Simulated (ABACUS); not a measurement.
The system is MgTe.

```
Te Mg
1.0
     0.00000    2.97240    2.97240
     2.97240    0.00000    2.97240
     2.97240    2.97240    0.00000
Te Mg
1 1
Direct
  0.50000 0.50000 0.50000
  0.00000 0.00000 0.00000
```

The cell comes from a database or a generator and needn't be the stable form of this composition.

- Program: ABACUS 3.10.1
- Task: relaxation of cell and atoms
- Functional: PBE
- Dispersion: D3(BJ)+ABC
- Potentials or basis: PseudoDojo NC SR 0.4.1 PBE standard
- Cutoff: 1143 eV
- Density cutoff: 4572 eV
- Basis: plane waves
- k mesh: 6 × 6 × 6
- Occupations: fermi-dirac, width 0.05 eV
- Spin: no spin polarisation

At the start: pressure -1.4 GPa; volume 26.26 Å³/atom.

Where does the relaxation end?

Over 3 steps the energy falls by 3.1 meV/atom and the volume is 25.54 Å³/atom (-2.7 %); space group Fm-3m (No. 225, to 0.05 Å).

Step by step:
```csv
step,energy change (eV),largest force (eV/Å),pressure (GPa),volume (Å³)
1,0.0000,0.0000,-1.37,52.52
2,-0.0059,0.0000,0.32,50.77
3,-0.0062,0.0000,0.00,51.09
```

Final structure:
```xyz
2
Lattice="0.0000 2.9451 2.9451 2.9451 0.0000 2.9451 2.9451 2.9451 0.0000" Properties=species:S:1:pos:R:3 pbc="T T T"
Te    2.9451    2.9451    2.9451
Mg    0.0000    0.0000    0.0000
```

Run time: the ABACUS run behind this (2 atoms in its input) took 14 s of wall time on 4 MPI ranks of Intel Xeon at 2.6 GHz (Ice Lake). Launch command: `OMP_NUM_THREADS=1 mpirun -np 4 abacus > log`. The host was shared, so the time is rough.
